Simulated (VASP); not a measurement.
# SiO2 (P3_121) in VASP: notebook

The runs below take SiO2 through band structure, with PBEsol, r2SCAN, TB-mBJ.

Program: VASP 6.6.1. These are calculated values, not measurements. Logs are shortened: lines on timing, memory, paths and dates and some standing lists are left out, and cuts for length are marked.

## 1. The crystal as given

It takes space group P3_121 (No. 152, trigonal). Conventional cell: a = 4.945 Å, b = 4.945 Å, c = 5.440 Å, α = 90.00°, β = 90.00°, γ = 120.00°. Si (site symmetry 2) is surrounded by 4 O at 1.62 Å. O (site symmetry 1) is surrounded by 2 Si at 1.62 Å.

## 2. Band structure, PBEsol

File POSCAR:

```
SiO2
1.0
    4.9447900000      0.0000000000      0.0000000000
   -2.4724000000      4.2823200000      0.0000000000
    0.0000000000      0.0000000000      5.4395100000
Si O
3 6
Direct
    0.5307500000      0.0000000000      0.3333300000
    1.0000000000      0.5307500000      0.6666700000
    0.4692500000      0.4692500000      0.0000000000
    0.4125600000      0.1439300000      0.1177900000
    0.8560700000      0.2686300000      0.4511300000
    0.7313700000      0.5874400000      0.7844600000
    0.1439300000      0.4125600000      0.8822100000
    0.2686300000      0.8560700000      0.5488700000
    0.5874400000      0.7313700000      0.2155400000
```

File INCAR.step1:

```
PREC     = Accurate       # precision mode
ENCUT    = 520            # plane-wave cutoff, eV
EDIFF    = 1E-6           # SCF threshold, eV
ISMEAR   = 0              # smearing method
SIGMA    = 0.02           # smearing width, eV
LREAL    = False          # projectors in reciprocal space
LASPH    = True           # aspherical terms in the spheres
NELM     = 100            # most SCF steps
ALGO     = Normal         # electronic algorithm
ISIF     = 2              # what is computed and relaxed
LWAVE    = False          # write WAVECAR
LCHARG   = True           # write CHGCAR
GGA      = PS             # functional
```

File KPOINTS.step1:

```
Automatic mesh
0
Gamma
  6 6 4
```

File INCAR.step2:

```
PREC     = Accurate       # precision mode
ENCUT    = 520            # plane-wave cutoff, eV
EDIFF    = 1E-6           # SCF threshold, eV
ISMEAR   = 0              # smearing method
SIGMA    = 0.05           # smearing width, eV
LREAL    = False          # projectors in reciprocal space
LASPH    = True           # aspherical terms in the spheres
NELM     = 100            # most SCF steps
ALGO     = Normal         # electronic algorithm
ISIF     = 2              # what is computed and relaxed
LWAVE    = False          # write WAVECAR
LCHARG   = False          # write CHGCAR
GGA      = PS             # functional
ICHARG   = 11             # starting density
```

File KPOINTS.step2:

```
path GMKGALHA,LM,KH
10
line-mode
reciprocal
 0.0000000000  0.0000000000  0.0000000000  G
 0.5000000000  0.0000000000  0.0000000000  M

 0.5000000000  0.0000000000  0.0000000000  M
 0.3333333333  0.3333333333  0.0000000000  K

 0.3333333333  0.3333333333  0.0000000000  K
 0.0000000000  0.0000000000  0.0000000000  G

 0.0000000000  0.0000000000  0.0000000000  G
 0.0000000000  0.0000000000  0.5000000000  A

 0.0000000000  0.0000000000  0.5000000000  A
 0.5000000000  0.0000000000  0.5000000000  L

 0.5000000000  0.0000000000  0.5000000000  L
 0.3333333333  0.3333333333  0.5000000000  H

 0.3333333333  0.3333333333  0.5000000000  H
 0.0000000000  0.0000000000  0.5000000000  A

 0.5000000000  0.0000000000  0.5000000000  L
 0.5000000000  0.0000000000  0.0000000000  M

 0.3333333333  0.3333333333  0.0000000000  K
 0.3333333333  0.3333333333  0.5000000000  H
```

Potentials or basis: VASP PAW PBE potentials, release 64 (Si, O).

Launch:

```bash
> cat potpaw_PBE.64/Si/POTCAR potpaw_PBE.64/O/POTCAR > POTCAR
> cp INCAR.step1 INCAR
> cp KPOINTS.step1 KPOINTS
> mpirun -np 1 vasp_std > vasp.out
> cp INCAR.step2 INCAR
> cp KPOINTS.step2 KPOINTS
> mpirun -np 1 vasp_std > vasp.out
```

OUTCAR:

```text
PREC = Accurate
   ENCUT = 520
   EDIFF = 1E-6
   ISMEAR = 0
   LREAL = False
   LASPH = True
   NELM = 100
   ISIF = 2
   GGA = PS
   ICHARG = 11

 ion  position               nearest neighbor table
   1  0.531  0.000  0.333-   9 1.62   5 1.62   8 1.62   4 1.62   3 3.08   3 3.08   2 3.08   2 3.08

   2  0.000  0.531  0.667-   6 1.62   8 1.62   7 1.62   5 1.62   3 3.08   3 3.08   1 3.08   1 3.08

   3  0.469  0.469  0.000-   7 1.62   4 1.62   6 1.62   9 1.62   2 3.08   2 3.08   1 3.08   1 3.08

   4  0.413  0.144  0.118-   3 1.62   1 1.62
   5  0.856  0.269  0.451-   1 1.62   2 1.62
   6  0.731  0.587  0.784-   2 1.62   3 1.62
   7  0.144  0.413  0.882-   3 1.62   2 1.62
   8  0.269  0.856  0.549-   2 1.62   1 1.62
   9  0.587  0.731  0.216-   1 1.62   3 1.62

  LATTYP: Found a hexagonal cell.
 ALAT       =     4.9447900000
 C/A-ratio  =     1.1000487382

  Lattice vectors:

 A1 = (   4.9447900000,   0.0000000000,   0.0000000000)
 A2 = (  -2.4724000000,   4.2823200000,   0.0000000000)
 A3 = (   0.0000000000,   0.0000000000,   5.4395100000)

Analysis of symmetry for initial positions (statically):
=====================================================================
 Subroutine PRICEL returns:
 Original cell was already a primitive cell.

 Routine SETGRP: Setting up the symmetry group for a
 hexagonal supercell.

 Subroutine GETGRP returns: Found  2 space group operations
 (whereof  2 operations were pure point group operations)
 out of a pool of 24 trial point group operations.

The static configuration has the point symmetry C_2 .

Analysis of symmetry for dynamics (positions and initial velocities):
=====================================================================
 Subroutine PRICEL returns:
 Original cell was already a primitive cell.

 Routine SETGRP: Setting up the symmetry group for a
 hexagonal supercell.

 Subroutine GETGRP returns: Found  2 space group operations
 (whereof  2 operations were pure point group operations)
 out of a pool of 24 trial point group operations.

The dynamic configuration has the point symmetry C_2 .

 Subroutine INISYM returns: Found  2 space group operations
 (whereof  2 operations are pure point group operations),
 and found     1 'primitive' translations

----------------------------------------------------------------------------------------

                                     Primitive cell

  volume of cell :     115.1826

  direct lattice vectors                    reciprocal lattice vectors
     4.944790000  0.000000000  0.000000000     0.202233057  0.116759376  0.000000000
    -2.472400000  4.282320000  0.000000000     0.000000000  0.233518280  0.000000000
     0.000000000  0.000000000  5.439510000     0.000000000  0.000000000  0.183840089

  length of vectors
     4.944790000  4.944797907  5.439510000     0.233518653  0.233518280  0.183840089

  position of ions in fractional coordinates (direct lattice)
     0.530750000  0.000000000  0.333330000
     0.000000000  0.530750000  0.666670000
     0.469250000  0.469250000  0.000000000
     0.412560000  0.143930000  0.117790000
     0.856070000  0.268630000  0.451130000
     0.731370000  0.587440000  0.784460000
     0.143930000  0.412560000  0.882210000
     0.268630000  0.856070000  0.548870000
     0.587440000  0.731370000  0.215540000

  ion indices of the primitive-cell ions
   primitive index   ion index
                 1           1
                 2           2
                 3           3
                 4           4
                 5           5
                 6           6
                 7           7
                 8           8
                 9           9

----------------------------------------------------------------------------------------

 KPOINTS: path GMKGALHA,LM,KH

Interpolating k-points between supplied coordinates.

 Line segments in fractional coordinates (reciprocal lattice):
    0.000000  0.000000  0.000000  ...  0.500000  0.000000  0.000000
    0.500000  0.000000  0.000000  ...  0.333333  0.333333  0.000000
[... 40 lines left out ...]
 non-spin polarized calculation
 Gauss-broadening in eV      SIGMA  =   0.05
  energy-cutoff  :      520.00
  volume of cell :      115.18
 maximum number of plane-waves:      3128
 NGX is ok and might be reduce to    40

 number of electron      47.9999999 magnetization

 Free energy of the ion-electron system (eV)
  ---------------------------------------------------
  ext. energy  EPLUGINS =         0.00000000
  ---------------------------------------------------
  free energy    TOTEN  =       -73.98483296 eV

  energy without entropy =      -73.98483296  energy(sigma->0) =      -73.98483296

 E-fermi :   1.1880     XC(G=0):  -9.3548

 val. band max:        0.8784835282   @ k =   0.3333   0.3333   0.0000
 cond. band min:       6.5942530308   @ k =   0.0000   0.0000   0.0000
 fundamental gap:      5.7157695026
 Fermi energy:         1.1879956561

 k-point     1 :       0.0000    0.0000    0.0000
  band No.  band energies     occupation
      1     -18.3878      2.00000
      2     -16.8768      2.00000
      3     -16.8767      2.00000
      4     -16.2344      2.00000
      5     -16.2126      2.00000
      6     -16.2125      2.00000
[... 21 lines left out ...]
     28      10.3848      0.00000
     29      10.3848      0.00000

 k-point     2 :       0.0556    0.0000    0.0000
  band No.  band energies     occupation
      1     -18.3787      2.00000
      2     -16.8868      2.00000
      3     -16.8754      2.00000
      4     -16.2391      2.00000
      5     -16.2147      2.00000
      6     -16.2115      2.00000
[... 21 lines left out ...]
     28      10.3818      0.00000
     29      10.4018      0.00000

 k-point     3 :       0.1111    0.0000    0.0000
  band No.  band energies     occupation
      1     -18.3516      2.00000
      2     -16.9171      2.00000
      3     -16.8717      2.00000
      4     -16.2500      2.00000
      5     -16.2205      2.00000
      6     -16.2108      2.00000
[... 638 lines left out ...]
      5     -16.2619      2.00000
      6     -16.2379      2.00000
[... 21 lines left out ...]
     28      10.7782      0.00000
     29      10.7920      0.00000

 k-point    24 :       0.2222    0.2222    0.0000
  band No.  band energies     occupation
      1     -17.9981      2.00000
      2     -17.3138      2.00000
      3     -16.8553      2.00000
      4     -16.2946      2.00000
      5     -16.2614      2.00000
      6     -16.2301      2.00000
[... 21 lines left out ...]
     28      10.6490      0.00000
     29      10.7532      0.00000

 [... further k-points ...]
[... 5 lines left out ...]
  --------------------------------------------------------------------------------------
  -------------------------------------------------------------------------------------
  Total        0.0630826      0.3048696      0.2621344      0.2093925     -0.1215679      0.2105616
  in kB        0.8774717      4.2407043      3.6462618      2.9126276     -1.6909963      2.9288896
  external PRESSURE =       2.9214793 kB  Pullay stress =       0.0000000 kB

 VOLUME and BASIS-vectors are now :
 -----------------------------------------------------------------------------
  energy-cutoff  :      520.00
  volume of cell :      115.18
      direct lattice vectors                 reciprocal lattice vectors
     4.944790000  0.000000000  0.000000000     0.202233057  0.116759376  0.000000000
    -2.472400000  4.282320000  0.000000000     0.000000000  0.233518280  0.000000000
     0.000000000  0.000000000  5.439510000     0.000000000  0.000000000  0.183840089

 POSITION                                       TOTAL-FORCE (eV/Angst)
 -----------------------------------------------------------------------------------
      2.62445      0.00000      1.81315        -0.003454     -0.087962      0.023194
     -1.31223      2.27284      3.62636        -0.074451     -0.046972     -0.023194
      1.16017      2.00948      0.00000        -0.029799     -0.051614     -0.000000
      1.68417      0.61635      0.64072        -0.148446     -0.036037     -0.111077
      3.56893      1.15036      2.45393        -0.120737      0.129182      0.160727
      2.16408      2.51561      4.26708         0.053891      0.155519     -0.126328
     -0.30831      1.76671      4.79879         0.043015     -0.146576      0.111077
     -0.78823      3.66597      2.98558         0.172243     -0.039970     -0.160727
      1.09653      3.13196      1.17243         0.107737      0.124431      0.126328
 -----------------------------------------------------------------------------------
    total drift:                               -0.003737     -0.005702     -0.000000

  FREE ENERGIE OF THE ION-ELECTRON SYSTEM (eV)
  ---------------------------------------------------
  free  energy   TOTEN  =       -73.9848329613 eV

  energy  without entropy=      -73.9848329613  energy(sigma->0) =      -73.98483296
```

Wall time 3.2 min (1 thread of AMD EPYC 9R14 (Zen 4), shared host); peak memory 0.33 GiB.

Results:

| Item | Value |
| --- | --- |
| Band gap on the k mesh | 5.72 eV, indirect (least direct gap 6.03 eV) |
| Band gap along the path | 5.72 eV, indirect (least direct gap 6.01 eV) |

Levels at the corners of the path, in eV from the valence-band top:
```
point  band 22  band 23  band 24  band 25  band 26  band 27
    Γ    -0.71    -0.31    -0.31     5.72     9.03     9.03
    M    -0.76    -0.27    -0.04     7.95     8.72     9.39
    M    -0.76    -0.27    -0.04     7.95     8.72     9.39
    K    -0.43    -0.43     0.00     8.61     8.61     9.14
    K    -0.43    -0.43     0.00     8.61     8.61     9.14
    Γ    -0.71    -0.31    -0.31     5.72     9.03     9.03
    Γ    -0.71    -0.31    -0.31     5.72     9.03     9.03
    A    -0.23    -0.23    -0.09     7.67     7.67     8.80
    A    -0.23    -0.23    -0.09     7.67     7.67     8.80
    L    -0.84    -0.59    -0.18     8.53     9.06     9.40
    L    -0.84    -0.59    -0.18     8.53     9.06     9.40
    H    -0.75    -0.58    -0.58     8.61     9.49     9.50
    H    -0.75    -0.58    -0.58     8.61     9.49     9.49
    A    -0.23    -0.23    -0.09     7.67     7.67     8.80
    L    -0.84    -0.59    -0.18     8.53     9.06     9.40
    M    -0.76    -0.27    -0.04     7.95     8.72     9.39
    K    -0.43    -0.43     0.00     8.61     8.61     9.14
    H    -0.75    -0.58    -0.58     8.61     9.49     9.50
```

Caveat: the log is that of the step along the path at fixed density, whose energy, stress, charges and moments have no meaning; the PAW data sets were made with another functional, which shifts forces and pressure a little; the cell was measured hot, at 923 K.

## 3. Band structure, r2SCAN

File INCAR:

```
PREC     = Accurate       # precision mode
ENCUT    = 520            # plane-wave cutoff, eV
EDIFF    = 1E-6           # SCF threshold, eV
ISMEAR   = 0              # smearing method
SIGMA    = 0.02           # smearing width, eV
LREAL    = False          # projectors in reciprocal space
LASPH    = True           # aspherical terms in the spheres
NELM     = 100            # most SCF steps
ALGO     = Normal         # electronic algorithm
ISIF     = 2              # what is computed and relaxed
LWAVE    = False          # write WAVECAR
LCHARG   = False          # write CHGCAR
METAGGA  = R2SCAN         # meta-GGA
LMIXTAU  = True
```

File KPOINTS:

```
Automatic mesh
0
Gamma
  6 6 4
```

POSCAR is that of step 2.

File KPOINTS_OPT:

```
path GMKGALHA,LM,KH
10
line-mode
reciprocal
 0.0000000000  0.0000000000  0.0000000000  G
 0.5000000000  0.0000000000  0.0000000000  M

 0.5000000000  0.0000000000  0.0000000000  M
 0.3333333333  0.3333333333  0.0000000000  K

 0.3333333333  0.3333333333  0.0000000000  K
 0.0000000000  0.0000000000  0.0000000000  G

 0.0000000000  0.0000000000  0.0000000000  G
 0.0000000000  0.0000000000  0.5000000000  A

 0.0000000000  0.0000000000  0.5000000000  A
 0.5000000000  0.0000000000  0.5000000000  L

 0.5000000000  0.0000000000  0.5000000000  L
 0.3333333333  0.3333333333  0.5000000000  H

 0.3333333333  0.3333333333  0.5000000000  H
 0.0000000000  0.0000000000  0.5000000000  A

 0.5000000000  0.0000000000  0.5000000000  L
 0.5000000000  0.0000000000  0.0000000000  M

 0.3333333333  0.3333333333  0.0000000000  K
 0.3333333333  0.3333333333  0.5000000000  H
```

Potentials or basis: VASP PAW PBE potentials, release 64 (Si, O).

Launch:

```bash
> cat potpaw_PBE.64/Si/POTCAR potpaw_PBE.64/O/POTCAR > POTCAR
> mpirun -np 1 vasp_std > vasp.out
```

It took 16 min on 1 thread of AMD EPYC 9R14 (Zen 4), shared host; peak memory 0.34 GiB.

Results (log left out):

* Free energy: -89.4185 eV
* Pressure: -2.7 GPa
* Largest force: 0.191 eV/Å
* Band gap on the k mesh: 6.49 eV, indirect (least direct gap 6.79 eV)
* Band gap along the path: 6.49 eV, indirect (least direct gap 6.77 eV)

Forces in eV/Å, atoms in the order of the input:
```
Si   0.026  0.000  0.001
Si  -0.013  0.023 -0.001
Si  -0.013 -0.022  0.000
O    0.090  0.141  0.091
O   -0.168  0.007  0.090
O    0.077 -0.149  0.090
O    0.077  0.149 -0.091
O    0.090 -0.142 -0.090
O   -0.167 -0.007 -0.090
```

Levels at the corners of the path, in eV from the valence-band top:
```tsv
point	band 22	band 23	band 24	band 25	band 26	band 27
Γ	-0.71	-0.30	-0.30	6.49	9.98	9.98
M	-0.76	-0.27	-0.04	8.84	9.59	10.36
M	-0.76	-0.27	-0.04	8.84	9.59	10.36
K	-0.43	-0.43	0.00	9.51	9.51	10.05
K	-0.43	-0.43	0.00	9.51	9.51	10.05
Γ	-0.71	-0.30	-0.30	6.49	9.98	9.98
Γ	-0.71	-0.30	-0.30	6.49	9.98	9.98
A	-0.23	-0.23	-0.09	8.49	8.49	9.68
A	-0.23	-0.23	-0.09	8.49	8.49	9.68
L	-0.84	-0.60	-0.19	9.58	10.06	10.24
L	-0.84	-0.60	-0.19	9.58	10.06	10.24
H	-0.76	-0.57	-0.57	9.69	10.41	10.41
H	-0.76	-0.57	-0.57	9.69	10.41	10.41
A	-0.23	-0.23	-0.09	8.49	8.49	9.68
L	-0.84	-0.60	-0.19	9.58	10.06	10.24
M	-0.76	-0.27	-0.04	8.84	9.59	10.36
K	-0.43	-0.43	0.00	9.51	9.51	10.05
H	-0.76	-0.57	-0.57	9.69	10.41	10.41
```

Caveat: the PAW data sets were made with another functional, which shifts forces and pressure a little; the cell was measured hot, at 923 K. r2SCAN opens gaps a little over a GGA but as a rule still falls short of measured ones.

## 4. Band structure, TB-mBJ

POSCAR is that of step 3.

File INCAR.step1:

```
PREC     = Accurate       # precision mode
ENCUT    = 520            # plane-wave cutoff, eV
EDIFF    = 1E-5           # SCF threshold, eV
ISMEAR   = 0              # smearing method
SIGMA    = 0.02           # smearing width, eV
LREAL    = False          # projectors in reciprocal space
LASPH    = True           # aspherical terms in the spheres
NELM     = 100            # most SCF steps
ALGO     = Normal         # electronic algorithm
ISIF     = 2              # what is computed and relaxed
LWAVE    = True           # write WAVECAR
LCHARG   = False          # write CHGCAR
GGA      = PE             # functional
```

INCAR.step2: that of step 2 with these lines changed.

```diff
@@ -4,3 +4,3 @@
 ISMEAR   = 0              # smearing method
-SIGMA    = 0.05           # smearing width, eV
+SIGMA    = 0.02           # smearing width, eV
 LREAL    = False          # projectors in reciprocal space
@@ -12,3 +12,3 @@
 LCHARG   = False          # write CHGCAR
-GGA      = PS             # functional
-ICHARG   = 11             # starting density
+METAGGA  = MBJ            # meta-GGA
+ISTART   = 1
```

KPOINTS is that of step 3.

KPOINTS_OPT is that of step 3.

Launch:

```bash
> cat potpaw_PBE.64/Si/POTCAR potpaw_PBE.64/O/POTCAR > POTCAR
> cp INCAR.step1 INCAR
> mpirun -np 1 vasp_std > vasp.out
> cp INCAR.step2 INCAR
> mpirun -np 1 vasp_std > vasp.out
```

Run time: 11 min. Hardware: 1 thread of AMD EPYC 9R14 (Zen 4), shared host; peak memory 0.35 GiB.

Results (log left out):

```
Band gap on the k mesh  : 8.40 eV, indirect (least direct gap 8.62 eV)
Band gap along the path : 8.40 eV, indirect (least direct gap 8.61 eV)
```

Levels at the corners of the path, in eV from the valence-band top:
```
point  band 22  band 23  band 24  band 25  band 26  band 27
    Γ    -0.64    -0.22    -0.22     8.40    11.95    11.95
    M    -0.65    -0.23    -0.04    10.42    11.30    11.99
    M    -0.65    -0.23    -0.04    10.42    11.30    11.99
    K    -0.38    -0.38     0.00    11.11    11.11    11.75
    K    -0.38    -0.38     0.00    11.11    11.11    11.75
    Γ    -0.64    -0.22    -0.22     8.40    11.95    11.95
    Γ    -0.64    -0.22    -0.22     8.40    11.95    11.95
    A    -0.23    -0.23    -0.08    10.24    10.24    12.06
    A    -0.23    -0.23    -0.08    10.24    10.24    12.06
    L    -0.71    -0.51    -0.16    10.69    11.43    12.40
    L    -0.71    -0.51    -0.16    10.69    11.43    12.40
    H    -0.63    -0.45    -0.45    10.68    12.10    12.10
    H    -0.63    -0.45    -0.45    10.68    12.10    12.10
    A    -0.23    -0.23    -0.08    10.24    10.24    12.06
    L    -0.71    -0.51    -0.16    10.69    11.43    12.40
    M    -0.65    -0.23    -0.04    10.42    11.30    11.99
    K    -0.38    -0.38     0.00    11.11    11.11    11.75
    H    -0.63    -0.45    -0.45    10.68    12.10    12.10
```

Caveat: the PAW data sets were made with another functional, which shifts forces and pressure a little; the cell was measured hot, at 923 K.

## 5. Overview

| level | gap on the mesh (eV) |
| --- | --- |
| PBEsol | 5.72 |
| r2SCAN | 6.49 |
| TB-mBJ | 8.40 |

Alike in all rows: task band structure; potentials or basis VASP PAW PBE potentials, release 64 (Si, O); no spin polarisation; cell as given; k mesh 6 × 6 × 4; cutoff (eV) 520; smearing gaussian 0.02 eV.

On the cell as given the gap runs from 5.72 eV (PBEsol) to 8.40 eV (TB-mBJ).

Caveats: the PAW data sets were made with another functional, which shifts forces and pressure a little; the cell was measured hot, at 923 K.

Total energies depend on the potentials used, so only differences within one code and one set of settings carry meaning.
